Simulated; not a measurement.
## Sc₃OsC₄, a database entry at a rescaled volume

```yaml
crystal:
  lattice:
    - [0.00000, 4.46446, 0.00000]
    - [3.31600, 0.00000, 0.00000]
    - [1.65800, 2.23223, -6.15790]
  atoms:
    - { symbol: Sc, position: [0.50000, 0.00000, 0.00000] }
    - { symbol: Sc, position: [0.19096, 0.19096, 0.61808] }
    - { symbol: Sc, position: [0.80904, 0.80904, 0.38192] }
    - { symbol: Os, position: [0.00000, 0.50000, 0.00000] }
    - { symbol: C, position: [0.53279, 0.37139, 0.25722] }
    - { symbol: C, position: [0.20999, 0.37139, 0.25722] }
    - { symbol: C, position: [0.46721, 0.62861, 0.74278] }
    - { symbol: C, position: [0.79001, 0.62861, 0.74278] }
```

Single point with PBE, no spin polarisation. Cutoff 420 eV, PAW datasets, 7×7×7 Γ-centred k mesh, fermi-dirac filling (width 0.0618 eV).

- Stress: The pressure is 3.7 GPa (compression positive), so with the atoms held at these fractions the cell would first expand.
- Electronic structure: It is a metal, with about 2.7 states/eV a cell as the mean within 0.25 eV of the Fermi level, mostly Sc d (38 %), C p (33 %) and Os d (24 %).
- Formation energy: -0.44 eV an atom against the elements' usual phases (free molecules for gases, crystals otherwise, with no correction for O₂ or N₂), so it is bound against them; other compounds may still compete. Relaxing would lower it.
- Forces: The largest is on C6 (and as large on other atoms): 0.08 eV/Å, components (0.00, 0.02, 0.07). It makes 71° with the line to a nearest neighbour, C5 at 1.44 Å.

Origin: a database entry at a rescaled volume.

Time and hardware: the run behind this (8 atoms in its input) took 1.8 min on one thread (processor not recorded). The program was a development build.
